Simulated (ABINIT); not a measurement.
**Li2S in ABINIT: the effect of functional**

Crystal: Li2S.

```
S Li
1.0
     0.00000    2.84450    2.84450
     2.84450    0.00000    2.84450
     2.84450    2.84450    0.00000
S Li
1 2
Direct
  0.00000 0.00000 0.00000
  0.75000 0.75000 0.75000
  0.25000 0.25000 0.25000
```

Alike in all runs:

- Program: ABINIT 10.8.3 (patched build)
- Task: single point
- Potentials or basis: SG15 NC PBE v1.2
- Cutoff: 707 eV
- k mesh: 6 × 6 × 6
- Occupations: fixed
- Spin: no spin polarisation

| functional | gap on the mesh (eV) |
| --- | --- |
| PBEsol | ? |
| PBE | 3.40 |
| HSE06 | 4.33 |

**Question.** What does the run with functional PBEsol give?

**Answer.** gap on the mesh 3.21 eV.

Caveats: Libxc's HSE differs a little from that of other programs (some runs).

A k mesh can miss the band edges.

Time and hardware: 3 timed runs behind this (inputs of 3 atoms) took 1.4 s to 11 min of wall time each, on 8 MPI ranks of Intel Xeon Platinum 8488C (Sapphire Rapids). The hosts were shared, so the times are rough.
